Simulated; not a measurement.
# YbP (Fm-3m): seeking the equilibrium cell

Aim: the volume at which the pressure of YbP (Fm-3m) vanishes.

Method: DFT PBE, scalar-relativistic, plane waves, PAW.

**Experimental background.**

“Thermal Properties of Heavy Fermion Compound YbP”, 2001, arxiv:cond-mat/0107085 reports, for a bulk crystal of YbP at 300 K: lattice constant a 5.542 Å.

How close the calculation comes is told below.

## Step 1: Starting point

Symmetry: Fm-3m, No. 225, cubic system. Conventional cell: a = 5.551 Å, b = 5.551 Å, c = 5.551 Å, α = 90.00°, β = 90.00°, γ = 90.00°. Around Yb (site symmetry m-3m) lie 6 P at 2.78 Å. Around P (site symmetry m-3m) lie 6 Yb at 2.78 Å.

Structure file:

```cif
data_structure
_symmetry_space_group_name_H-M 'Fm-3m'
_symmetry_Int_Tables_number 225
_cell_length_a 5.5515
_cell_length_b 5.5515
_cell_length_c 5.5515
_cell_angle_alpha 90.000
_cell_angle_beta 90.000
_cell_angle_gamma 90.000
_cell_volume 171.09
loop_
_atom_site_label
_atom_site_type_symbol
_atom_site_symmetry_multiplicity
_atom_site_Wyckoff_symbol
_atom_site_fract_x
_atom_site_fract_y
_atom_site_fract_z
_atom_site_occupancy
Yb1 Yb 4 b 0.50000 0.00000 0.00000 1
P1 P 4 a 0.00000 0.00000 0.00000 1
```

Starting moments: Yb 1.00 μB.

## Step 2: First run, at the start cell

Input file input.yaml:

```yaml
crystal:
  lattice:
    - [0.0, 2.77575, 2.77575]
    - [2.77575, 0.0, 2.77575]
    - [2.77575, 2.77575, 0.0]
  atoms:
    - { symbol: Yb, position: [0.5, 0.5, 0.5], spin: 1.0 }
    - { symbol: P, position: [0.0, 0.0, 0.0] }
basis:
  ecutwfc: 420
  ecutrho_ratio: 4
kpoints:
  mp_grid: { grid: [10, 10, 10] }
hamiltonian:
  xc: pbe
scf:
  occupations: { method: gaussian, width: 0.05 }
output:
  forces: true
  stress: true
  eigenvalues: true
  populations: true
magnetization:
  spin_polarized: true
```

Command:

```bash
$ dft run input.yaml --threads 2 --pin off --max-ram 5120MiB --backend cpu --events-out ev --progress --plain --runs-dir out
```

Standard output (excerpt; [...] marks lines left out):

```text
Warning: where an SCF of this run starts from atoms to list the orders of its open shells, Yb (site 0, from 0) starts with 0.44 μB on its 4f shell and 0.44 μB on its 5d shell, in the place of the 1.00 μB that the deck gives it: its open shells can hold no more by Hund's first rule. To [...]
Warning: RAYON_NUM_THREADS=2 ignored (pool sized by the plan → 2); use --threads N
Yb: projections on atomic orbitals take those of the free atom [Kr 4d10] 4f14 5s2 5p6 5d0 6s2, of charge +0.00 (hamiltonian.pseudopotentials.projection_atoms); the dataset's partial waves leave at most 1.5e-4 of an orbital's norm unspanned inside its sphere
[...]
Pseudopotentials: kind: paw
Pseudopotential: Yb, paw, valence charge 24, recommended cutoff 420 eV (normal), Yb.paw
Pseudopotential: P, paw, valence charge 5, recommended cutoff 420 eV (normal), P.paw
Functional definition: PBE
[...]
Crystal: 2 atoms, lattice volume = 42.773 Å³
Basis set: ecut = 420 eV, 869 PW (Γ), exchange–correlation on 54×54×54 points (8 copies of the dense FFT grid, shifted against one another)
Bands: 19, of which v1, the nominal top of the filled ones, is band 15 counted from 1 (14 counted from 0)
Symmetry: 48 space group operations
Space group: Fm-3m (ITA 225), of the structure as read, at distance tolerance 3.5e-5 Å
Magnetic group: BNS 225.116 (UNI 1618), of the structure as read, at distance tolerance 3.5e-5 Å
k-points: 47 of 1000
[...]
Starting moments: Σ|m| = 1 μB on 1 of 2 sites
[...]
SCF iter   1: F=—  HF=-14553.201675 eV  |F-HF|=—  |Δ(HF+E_count)|=         —  Δρ=4.18e-2 (↑4.18e-2 ↓1.71e-2)  dr2=1.54e0  dr2_m=1.25e-1  M=0.315 μB ∫|m|=0.315 μB  β_m=0.30  ethr=3.10e-3  ⟨swp⟩=5.8  Hψ=9111  notcnv=0
[...]
spin=Collinear: Kerker preconditioning applied to the charge; magnetization (m = ρ↑ − ρ↓) channel mixes plain (no charge-response kernel on spin).
[...]
SCF iter  14: F=-14553.077962 eV  HF=-14553.077962 eV  |F-HF|=3.62e-8  |Δ(HF+E_count)|=   2.91e-8  Δρ=4.31e-6 (↑4.15e-6 ↓4.31e-6)  dr2=2.88e-8  dr2_m=2.62e-12  M=0.000 μB ∫|m|=0.000 μB  ethr=4.97e-11  ⟨swp⟩=5.2  Hψ=8854  notcnv=0
[...]
WARN: the starting moments were not kept: the SCF closed with an absolute magnetisation of 2.7e-6 μB, where they sum to 1 μB in size (1 site). That is at most 0.1 of that sum. Measured as dr2_m measures the in/out step, that magnetisation stands 1.4e-11 eV from none, at or under the [...]
SCF converged after 14 iterations
Magnetization: 0.0000 μB (14.5000 up, 14.5000 down)
Absolute magnetization: 0.0000 μB (∫|ρ↑−ρ↓|, with the PAW one-centre terms)
Spin contamination: 0.0000 ħ² per cell (⟨S²⟩ above its minimum at these occupations)
Per-site moments (μB) at R_I (Å): [(2.4972903800408008e-6, 1.1449968750000001), (-1.0429320175503982e-7, 1.1449968750000001)]
Free energy (F): -14553.077962 eV
[...]
E sigma→0 (E₀):  -14553.076246 eV
Entropy (-TS):   -0.003431 eV (-1.716 meV/atom)
Fermi energy:    11.401088 eV
[...]
--- Forces (eV/Å), atoms counted from 1 ---
  atom   1  Yb     0.00000000    -0.00000000    -0.00000000
  atom   2  P     -0.00000000     0.00000000    -0.00000000
[...]
--- Stress (GPa, compression-positive) ---
        2.334147       0.000000      -0.000000
        0.000000       2.334147       0.000000
        0.000000       0.000000       2.334147
  P = ⅓ Tr σ = 2.3341 GPa (23.341 kbar)
--- Band table (eV; the first three rows and the last of 94) ---
  k-point 0 ↑: bands = ["-39.4988", "-11.6211", "-11.6211", "-11.6211", "1.0723", "10.6276", "10.6276", "10.6276", "11.0428", "11.0872", "11.0872", "11.0872", "12.8709", "12.8709", "12.8709", "14.2443", "14.2443", "14.2443", "15.1708"]
[...]
--- Löwdin populations: 2 sites ---
  site symbol       q [e]    m [muB]
     0     Yb     24.0316     0.0000
     1      P      4.9288    -0.0000
  spilling = 0.001365 (of n_electrons = 29.000000)
```

It took 5.5 s on 2 threads of Arm Neoverse V1, shared host; peak memory 0.4 GiB.

Read off: volume 21.387 Å³/atom, pressure 2.33 GPa, metallic, no moment left.

## Step 3: A new volume, run 2

input.yaml: that of step 2 with these lines changed.

```diff
@@ -2,7 +2,7 @@
   lattice:
-    - [0.0, 2.77575, 2.77575]
-    - [2.77575, 0.0, 2.77575]
-    - [2.77575, 2.77575, 0.0]
+    - [0.0, 2.7900737515, 2.7900737515]
+    - [2.7900737515, 0.0, 2.7900737515]
+    - [2.7900737515, 2.7900737515, 0.0]
   atoms:
-    - { symbol: Yb, position: [0.5, 0.5, 0.5], spin: 1.0 }
+    - { symbol: Yb, position: [0.5, 0.5, 0.5], spin: 0.05 }
     - { symbol: P, position: [0.0, 0.0, 0.0] }
```

Command:

```bash
$ dft run input.yaml --threads 2 --pin off --max-ram 5120MiB --backend cpu --events-out ev --progress --plain --runs-dir out
```

Standard output (excerpt; [...] marks lines left out):

```text
Warning: where an SCF of this run starts from atoms to list the orders of its open shells, Yb (site 0, from 0) starts with 0.44 μB on its 4f shell, in the place of the 0.05 μB that the deck gives it: an open f shell starts with all that it can hold by Hund's first rule. To start from [...]
Warning: RAYON_NUM_THREADS=2 ignored (pool sized by the plan → 2); use --threads N
Yb: projections on atomic orbitals take those of the free atom [Kr 4d10] 4f14 5s2 5p6 5d0 6s2, of charge +0.00 (hamiltonian.pseudopotentials.projection_atoms); the dataset's partial waves leave at most 1.5e-4 of an orbital's norm unspanned inside its sphere
[...]
[... 4 set-up lines as earlier in the session ...]
[...]
Crystal: 2 atoms, lattice volume = 43.439 Å³
Basis set: ecut = 420 eV, 869 PW (Γ), exchange–correlation on 54×54×54 points (8 copies of the dense FFT grid, shifted against one another)
Bands: 19, of which v1, the nominal top of the filled ones, is band 15 counted from 1 (14 counted from 0)
[...]
WARN: the starting moments were not kept: the SCF closed with an absolute magnetisation of 7.3e-6 μB, where they sum to 0.05 μB in size (1 site). That is at most 0.1 of that sum. Measured as dr2_m measures the in/out step, that magnetisation stands 9.1e-11 eV from none, at or under the [...]
SCF converged after 14 iterations
Magnetization: 0.0000 μB (14.5000 up, 14.5000 down)
Absolute magnetization: 0.0000 μB (∫|ρ↑−ρ↓|, with the PAW one-centre terms)
Spin contamination: 0.0000 ħ² per cell (⟨S²⟩ above its minimum at these occupations)
Per-site moments (μB) at R_I (Å): [(6.3231944304948165e-6, 1.15090542249375), (5.919090900667583e-7, 1.15090542249375)]
Free energy (F): -14553.085289 eV
[...]
E sigma→0 (E₀):  -14553.083431 eV
Entropy (-TS):   -0.003716 eV (-1.858 meV/atom)
Fermi energy:    11.172041 eV
[...]
--- Forces (eV/Å), atoms counted from 1 ---
  atom   1  Yb     0.00000000     0.00000000     0.00000000
  atom   2  P     -0.00000000    -0.00000000     0.00000000
[...]
--- Stress (GPa, compression-positive) ---
        1.210262      -0.000000       0.000000
       -0.000000       1.210262      -0.000000
        0.000000      -0.000000       1.210262
  P = ⅓ Tr σ = 1.2103 GPa (12.103 kbar)
--- Band table (eV; the first three rows and the last of 94) ---
  k-point 0 ↑: bands = ["-39.7427", "-11.8676", "-11.8676", "-11.8676", "0.9091", "10.4128", "10.4128", "10.4128", "10.8201", "10.8612", "10.8612", "10.8612", "12.6105", "12.6105", "12.6105", "14.0400", "14.0400", "14.0400", "14.9505"]
[...]
--- Löwdin populations: 2 sites ---
  site symbol       q [e]    m [muB]
     0     Yb     24.0121     0.0000
     1      P      4.9481     0.0000
  spilling = 0.001374 (of n_electrons = 29.000000)
```

It took 5.8 s on 2 threads of Arm Neoverse V1, shared host; peak memory 0.4 GiB.

Result: volume 21.719 Å³/atom, pressure 1.21 GPa, a metal on this mesh, no moment left.

## Step 4: A new volume, run 3

input.yaml: that of step 3 with these lines changed.

```diff
@@ -2,5 +2,5 @@
   lattice:
-    - [0.0, 2.7900737515, 2.7900737515]
-    - [2.7900737515, 0.0, 2.7900737515]
-    - [2.7900737515, 2.7900737515, 0.0]
+    - [0.0, 2.8067924125, 2.8067924125]
+    - [2.8067924125, 0.0, 2.8067924125]
+    - [2.8067924125, 2.8067924125, 0.0]
   atoms:
```

Command:

```bash
$ dft run input.yaml --threads 2 --pin off --max-ram 5120MiB --backend cpu --events-out ev --progress --plain --runs-dir out
```

Standard output (excerpt; [...] marks lines left out):

```text
Warning: where an SCF of this run starts from atoms to list the orders of its open shells, Yb (site 0, from 0) starts with 0.44 μB on its 4f shell, in the place of the 0.05 μB that the deck gives it: an open f shell starts with all that it can hold by Hund's first rule. To start from [...]
Warning: RAYON_NUM_THREADS=2 ignored (pool sized by the plan → 2); use --threads N
Yb: projections on atomic orbitals take those of the free atom [Kr 4d10] 4f14 5s2 5p6 5d0 6s2, of charge +0.00 (hamiltonian.pseudopotentials.projection_atoms); the dataset's partial waves leave at most 1.5e-4 of an orbital's norm unspanned inside its sphere
[...]
[... 4 set-up lines as earlier in the session ...]
[...]
Crystal: 2 atoms, lattice volume = 44.224 Å³
Basis set: ecut = 420 eV, 869 PW (Γ), exchange–correlation on 54×54×54 points (8 copies of the dense FFT grid, shifted against one another)
Bands: 19, of which v1, the nominal top of the filled ones, is band 15 counted from 1 (14 counted from 0)
[...]
WARN: the starting moments were not kept: the SCF closed with an absolute magnetisation of 7.7e-7 μB, where they sum to 0.05 μB in size (1 site). That is at most 0.1 of that sum. Measured as dr2_m measures the in/out step, that magnetisation stands 6.2e-13 eV from none, at or under the [...]
SCF converged after 13 iterations
Magnetization: -0.0000 μB (14.5000 up, 14.5000 down)
Absolute magnetization: 0.0000 μB (∫|ρ↑−ρ↓|, with the PAW one-centre terms)
Spin contamination: 0.0000 ħ² per cell (⟨S²⟩ above its minimum at these occupations)
Per-site moments (μB) at R_I (Å): [(-5.544478707894979e-7, 1.15780187015625), (-1.1985226003632702e-7, 1.15780187015625)]
Free energy (F): -14553.088183 eV
[...]
E sigma→0 (E₀):  -14553.086165 eV
Entropy (-TS):   -0.004037 eV (-2.018 meV/atom)
Fermi energy:    10.909677 eV
[...]
--- Forces (eV/Å), atoms counted from 1 ---
  atom   1  Yb     0.00000000    -0.00000000    -0.00000000
  atom   2  P     -0.00000000     0.00000000    -0.00000000
[...]
--- Stress (GPa, compression-positive) ---
       -0.011503       0.000000      -0.000000
       -0.000000      -0.011503      -0.000000
       -0.000000      -0.000000      -0.011503
  P = ⅓ Tr σ = -0.0115 GPa (-0.115 kbar)
--- Band table (eV; the first three rows and the last of 94) ---
  k-point 0 ↑: bands = ["-40.0223", "-12.1501", "-12.1501", "-12.1501", "0.7226", "10.1668", "10.1668", "10.1668", "10.5652", "10.6025", "10.6025", "10.6025", "12.3132", "12.3132", "12.3132", "13.8059", "13.8059", "13.8059", "14.6980"]
[...]
--- Löwdin populations: 2 sites ---
  site symbol       q [e]    m [muB]
     0     Yb     23.9900    -0.0000
     1      P      4.9698    -0.0000
  spilling = 0.001387 (of n_electrons = 29.000000)
```

Wall time 5.3 s (2 threads of Arm Neoverse V1, shared host); peak memory 0.41 GiB.

Result: volume 22.112 Å³/atom, pressure -0.01 GPa, metallic, no moment left.

## Step 5: The runs together

| run | functional | volume (Å³/atom) | pressure (GPa) | energy from the first of its functional (meV/atom) | k mesh |
| --- | --- | --- | --- | --- | --- |
| 1 | PBE | 21.387 | 2.33 | 0.0 | 10×10×10 |
| 2 | PBE | 21.719 | 1.21 | -3.6 | 10×10×10 |
| 3 | PBE | 22.112 | -0.01 | -5.0 | 10×10×10 |

## Step 6: Outcome

```
         quantity                                                                      value
           volume                                                             22.112 Å³/atom
         pressure                                                                  -0.01 GPa
conventional cell  a = 5.614 Å, b = 5.614 Å, c = 5.614 Å, α = 90.00°, β = 90.00°, γ = 90.00°
  gap on the mesh                                                               none (metal)
```

In words: The volume went from 21.39 to 22.11 Å³/atom (+3.4 %), where 0.01 GPa is left. Against the measured lattice constant a of YbP, 5.542 Å (300 K; “Thermal Properties of Heavy Fermion Compound YbP”, 2001, arxiv:cond-mat/0107085), the calculated 5.614 Å is off by +1.3 %. The calculation has no thermal expansion or zero-point motion. A run loses the moments it was seeded with; other starts can end magnetic. No U acts on the 4f shell, so its levels can lie too near the Fermi level. Spin–orbit coupling is left out, though the cell holds Yb; it splits the 4f levels.
